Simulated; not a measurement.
**B₂W (P6/mmm)**

Computed with DFT r2SCAN, scalar-relativistic, plane waves, PAW.

Cutoff 500 eV; k points 18×18×12 on the computed 3-atom cell (Γ-centred); Gaussian smearing, width 0.10 eV; no spin polarisation.

The structure is relaxed at this level of theory with its symmetry kept. Whether it is the stable form of this composition wasn't checked.

```yaml
crystal:
  lattice:
    - [3.00636, 0.00000, 0.00000]
    - [-1.50318, 2.60358, 0.00000]
    - [0.00000, 0.00000, 3.35138]
  atoms:
    - { symbol: B, position: [0.33333, 0.66667, 0.50000] }
    - { symbol: B, position: [0.66667, 0.33333, 0.50000] }
    - { symbol: W, position: [0.00000, 0.00000, 0.00000] }
```

**Question.** Formation energy from the elements' standard states (uncorrected)?

**Answer.** -0.049 eV/atom.

**Question.** Density of states at the Fermi level?

**Answer.** 1.30 states/eV per cell.

**Question.** Löwdin character within 0.5 eV of the Fermi level?

**Answer.** W 5d 73 %, B 2p 20 %.

**Question.** Bulk modulus?

**Answer.** 330 GPa.

**Question.** Its pressure derivative?

**Answer.** 4.3.

**Question.** Bader charges (e)?

**Answer.** B (2 in the cell) -0.58, W (1 in the cell) 1.16.

Spin-orbit coupling is left out, which matters for the bands of heavy elements.

Timing: 11 of the runs behind this took 1.6 s to 2.6 min of wall time each (median 1.7 min), on 1 to 8 threads of Intel Xeon at 2.5 GHz (Skylake/Cascade Lake), where recorded. Some hosts were shared with other jobs. The program was a development build.
